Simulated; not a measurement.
Set up this calculation, as the native input.

```
Task                  : relaxation of cell and atoms
Functional            : PBEsol
Potentials or basis   : built-in PAW
Cutoff                : 420 eV (not typed: the program's choice for these potentials)
k mesh                : 6 × 6 × 6
Occupations           : fermi-dirac, width 0.05 eV
Spin                  : no spin polarisation
Target pressure (GPa) : 0
```

SrB6:

```
Sr B
1.0
     4.19000    0.00000    0.00000
     0.00000    4.19000    0.00000
     0.00000    0.00000    4.19000
Sr B
1 6
Direct
  0.00000 0.00000 0.00000
  0.50000 0.79300 0.50000
  0.50000 0.20700 0.50000
  0.79300 0.50000 0.50000
  0.20700 0.50000 0.50000
  0.50000 0.50000 0.79300
  0.50000 0.50000 0.20700
```

One way to write it, as run:

input.yaml

```yaml
crystal:
  lattice:
    - [4.19, 0.0, 0.0]
    - [0.0, 4.19, 0.0]
    - [0.0, 0.0, 4.19]
  atoms:
    - { symbol: Sr, position: [0.0, 0.0, 0.0] }
    - { symbol: B, position: [0.5, 0.793, 0.5] }
    - { symbol: B, position: [0.5, 0.207, 0.5] }
    - { symbol: B, position: [0.793, 0.5, 0.5] }
    - { symbol: B, position: [0.207, 0.5, 0.5] }
    - { symbol: B, position: [0.5, 0.5, 0.793] }
    - { symbol: B, position: [0.5, 0.5, 0.207] }
hamiltonian:
  xc: pbesol
  pseudopotentials: { kind: paw }
kpoints:
  mp_grid: { grid: [6, 6, 6] }
scf:
  occupations: { method: fermi_dirac, width: 0.05 }
output:
  forces: true
  stress: true
  eigenvalues: true
  write_density: true
  write_potential: true
  elf: true
  volumetric_format: npy
relax:
  f_tol: 0.01
  max_steps: 40
  cell: { stress_tol: 0.05 }
```

Potentials or basis: built-in PAW.

Launch:

```bash
$ dft run input.yaml --threads 4 --pin off --max-ram 11264MiB --backend cpu --events-out ev --progress --plain --runs-dir out
```

It gave:

The relaxed volume is 10.38 Å³/atom and the relaxed cell is a = 4.172 Å, b = 4.172 Å, c = 4.172 Å, α = 90.00°, β = 90.00°, γ = 90.00°. The space group after relaxing (to 0.05 Å) is Pm-3m (No. 221). The energy gained by relaxing is 7.8 meV/atom, the ionic steps are 5 and the pressure after relaxing is 0.0 GPa. The band gap on the k mesh is 0.10 eV, indirect (least direct gap 0.22 eV).

Caveat: the plane-wave basis is chosen anew once the cell has moved, so the energies of steps on either side of that aren't comparable; the PAW data sets come from PBE, with cores solved anew for the run's functional, which leaves a small shift of forces and pressure.

It took 1.9 s on 4 threads of Intel(R) Xeon(R) 6975P-C (Granite Rapids), with other jobs on the host, peak memory 0.39 GiB.
